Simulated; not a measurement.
## Two inputs for Na3P with Ba replacing Na

This input was run with an electronic-structure code:

```yaml
crystal:
  lattice:
    - [7.4700022662, 4.3128078193, 0.0]
    - [-7.4700022662, 4.3128078193, 0.0]
    - [0.0, 0.0, 8.797]
  atoms:
    - { symbol: Ba, position: [0.0, 0.0, 0.25], spin: 1.0 }
    - { symbol: Na, position: [0.3333333333, 0.6666666667, 0.25] }
    - { symbol: Na, position: [0.6666666667, 0.3333333333, 0.25] }
    - { symbol: Na, position: [0.0, 0.0, 0.75] }
    - { symbol: Na, position: [0.3333333333, 0.6666666667, 0.75] }
    - { symbol: Na, position: [0.6666666667, 0.3333333333, 0.75] }
    - { symbol: Na, position: [0.3333333333, 0.3333333334, 0.583] }
    - { symbol: Na, position: [0.6666666667, 0.0, 0.583] }
    - { symbol: Na, position: [0.0, 0.6666666667, 0.583] }
    - { symbol: Na, position: [0.3333333333, 1.0, 0.083] }
    - { symbol: Na, position: [0.6666666667, 0.6666666666, 0.083] }
    - { symbol: Na, position: [0.0, 0.3333333333, 0.083] }
    - { symbol: Na, position: [0.3333333333, 0.3333333334, 0.917] }
    - { symbol: Na, position: [0.6666666667, 0.0, 0.917] }
    - { symbol: Na, position: [0.0, 0.6666666667, 0.917] }
    - { symbol: Na, position: [0.3333333333, 1.0, 0.417] }
    - { symbol: Na, position: [0.6666666667, 0.6666666666, 0.417] }
    - { symbol: Na, position: [0.0, 0.3333333333, 0.417] }
    - { symbol: P, position: [0.3333333333, 0.3333333334, 0.25] }
    - { symbol: P, position: [0.6666666667, 0.0, 0.25] }
    - { symbol: P, position: [0.0, 0.6666666667, 0.25] }
    - { symbol: P, position: [0.3333333333, 1.0, 0.75] }
    - { symbol: P, position: [0.6666666667, 0.6666666666, 0.75] }
    - { symbol: P, position: [0.0, 0.3333333333, 0.75] }
magnetization:
  spin_polarized: true
kpoints:
  mp_grid: { grid: [3, 3, 2], shift: [0.5, 0.5, 0.5] }
scf:
  occupations: { method: fermi_dirac, width: 0.01 }
  mixing: { algorithm: anderson, beta: 0.7, ndim: 4 }
hamiltonian:
  xc: pbe
  pseudopotentials: { kind: paw }
output:
  forces: true
  stress: true
  populations: true
  efg:
    quadrupole_moments_barn: { Ba: 0.236, Na: 0.104 }
    contact_densities: true
  write_density: true
  write_potential: true
  elf: true
  volumetric_format: npy
```

It converged. Of its output the block on the nuclei alone is shown, without the SCF iterations, energies, forces and stress (one atom of each set):

```
--- PAW observables at the nuclei: V_zz in 10²¹ V/m², potentials from the cell's mean, atoms counted from 1 ---
  atom   1  Ba V_zz =   +20.556919   η = 0.0007   by run symmetry: allowed   C_q = +117.3071 MHz
            electrostatic potential = -9617.514569 V   contact ρ = 2065491.112967 e/Å³   contact ρ_s (e/Å³): all electrons +6.582097, valence +6.547438
  atom   2  Na V_zz =    +2.042826   η = 0.0004   by run symmetry: allowed   C_q = +5.1371 MHz
            electrostatic potential = -975.298538 V   contact ρ = 5905.999088 e/Å³   contact ρ_s (e/Å³): all electrons +0.023703, valence +0.022857
  atom   4  Na V_zz =    +1.516976   η = 0.0000   by run symmetry: allowed   C_q = +3.8148 MHz
            electrostatic potential = -975.891076 V   contact ρ = 5906.035428 e/Å³   contact ρ_s (e/Å³): all electrons +0.113295, valence +0.107557
  atom   5  Na V_zz =    +2.082880   η = 0.0006   by run symmetry: allowed   C_q = +5.2378 MHz
            electrostatic potential = -975.672738 V   contact ρ = 5906.142316 e/Å³   contact ρ_s (e/Å³): all electrons +0.047681, valence +0.046003
  atom   7  Na V_zz =    -0.571227   η = 0.3181   by run symmetry: allowed   C_q = -1.4365 MHz
            electrostatic potential = -975.236334 V   contact ρ = 5905.817837 e/Å³   contact ρ_s (e/Å³): all electrons +0.114932, valence +0.110999
  atom  10  Na V_zz =    -0.847238   η = 0.2273   by run symmetry: allowed   C_q = -2.1306 MHz
            electrostatic potential = -974.993230 V   contact ρ = 5906.012815 e/Å³   contact ρ_s (e/Å³): all electrons +0.121732, valence +0.117471
  atom  19  P  V_zz =    -3.275771   η = 0.0314   by run symmetry: allowed
            electrostatic potential = -1491.215545 V   contact ρ = 16021.337803 e/Å³   contact ρ_s (e/Å³): all electrons +0.385774, valence +0.374746
  atom  22  P  V_zz =    +1.191780   η = 0.2996   by run symmetry: allowed
            electrostatic potential = -1491.250624 V   contact ρ = 16021.588876 e/Å³   contact ρ_s (e/Å³): all electrons +0.585579, valence +0.561203
  atom  23  P  V_zz =    +1.190300   η = 0.3351   by run symmetry: allowed
            electrostatic potential = -1491.250707 V   contact ρ = 16021.584904 e/Å³   contact ρ_s (e/Å³): all electrons +0.582218, valence +0.557853
```

Problem. Can these gradients be trusted, and how do they compare with a run on standard settings?

Solution. As results of these settings, within the limits told below. Against the standard input the change is `scf.mixing.algorithm`: not typed → anderson; `scf.mixing.beta`: not typed → 0.7; `scf.mixing.ndim`: not typed → 4; `kpoints.mp_grid.shift`: not typed → [0.5, 0.5, 0.5]. A site carries the number of its first atom; V_zz in 10²¹ V/m².

```tsv
site	atom	V_zz standard	η standard	V_zz here	η here
Ba	1	22.4	0.00	20.6	0.00
Na2	2	2.03	0.00	2.04	0.00
Na4	4	1.79	0.00	1.52	0.00
Na5	5	2.10	0.00	2.08	0.00
Na7	7	-0.56	0.18	-0.57	0.32
Na10	10	-0.86	0.37	-0.85	0.23
P19	19	-3.71	0.12	-3.28	0.03
P22	22	2.06	0.08	1.19	0.30
P23	23	2.06	0.08	1.19	0.34
```

The largest change of V_zz is on Ba, from 22.4 to 20.6. In per cent, |V_zz| changes by -8 on Ba, -1 to 0 on Na, -42 to -12 on P (all sites that start above 2). Where |V_zz| stays above 0.1, η moves most on P23, from 0.08 to 0.34. The changed run opens a gap. The absolute magnetisation of the cell goes from 0.3 to 1.0 μB. SCF iterations: 14 and 25. New warnings: stability check not made, symmetry narrowed by mesh.

On the reference run: The defect repeats with the cell of 24 atoms, so it feels its images: sites between two images don't show the values beside a lone defect, and zeros or small values of η there can come from the images' arrangement. Na and P carry a gradient in the pure host already, so the values there aren't the defect's effect alone. The defect cell has no gap above 0.1 eV on its mesh, so the values can hang on the smearing and the k-mesh. Without spin–orbit coupling (the program notes it for Ba) the gradients can shift by some per cent, and by up to a factor of two, as the program warns. The run lost most of its start moments on Ba; a state with other moments may lie lower. The neighbours have not yet relaxed around the defect (largest force 0.90 eV/Å), so a real crystal will differ.

Of two timed runs behind this (inputs of 24 atoms), the shorter needed 2.1 min of wall time and the longer 3 min, on one thread of Intel Xeon. Launch command: `dft run input.yaml --threads 1 --pin off --max-ram 3072MiB --backend cpu --events-out ev --progress --plain --runs-dir out`. The machines were shared, so the times are rough. The program was a development build.
